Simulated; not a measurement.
**SiC (Moissanite 3C) under changes of volume**

One of the cells (10.346 Å³/atom); the others are scaled copies at fixed shape and fractional positions:

```
CELL_PARAMETERS angstrom
0.00000 2.17900 2.17900
2.17900 0.00000 2.17900
2.17900 2.17900 0.00000
ATOMIC_POSITIONS crystal
Si 0.00000 0.00000 0.00000
C 0.75000 0.75000 0.75000
```

| Item | Value |
| --- | --- |
| Program | unnamed code |
| Functional | PBE |
| Potentials or basis | JTH PAW |
| Cutoff | 780 eV (not typed: the program's choice for these potentials) |
| k mesh | 10 × 10 × 10 |
| Occupations | fermi-dirac, width 0.05 eV |
| Spin | no spin polarisation |

```csv
volume (Å³/atom),energy over the lowest point (meV/atom),pressure (GPa),gap on the mesh (eV)
9.725,?,?,?
9.932,20.09,12.6,1.32
10.139,7.23,7.4,1.34
10.346,0.74,2.7,1.36
10.553,0.00,-1.5,1.38
10.760,4.50,-5.4,1.40
10.967,13.73,-8.9,1.41
```

Question: What does the run at 9.725 Å³/atom give?

Answer: Energy over the lowest point 39.94 meV/atom; pressure 18.3 GPa; gap on the mesh 1.30 eV.

Worked out: A Birch-Murnaghan fit of order 3 (a polynomial in V^(-2/3)) to the other rows has its minimum at 10.48 Å³/atom with B0 = V·E''(V) = 212 GPa and B' = 4.0. It gives 39.97 meV/atom at 9.725 Å³/atom, against the run's 39.94, and -dE/dV = 18.3 GPa, against 18.3. A straight line through the other rows of the gap, of slope 0.938 eV per unit of ln V, extrapolates to 1.30 eV, against the run's 1.30.

Energies are extrapolated to zero smearing.

A mesh can miss the band edges.

Timing: 7 timed runs behind this (PBE single point; inputs of 2 atoms) took 1.1 to 1.6 s of wall time each (median 1.2 s), on 2 threads of AMD EPYC 7B13 (Zen 3). Launch command: `dft run input.yaml --threads 2 --pin off --max-ram 5120MiB --backend cpu --events-out ev --progress --plain --runs-dir out`. The hosts were shared, so the times are rough. The program was a development build.
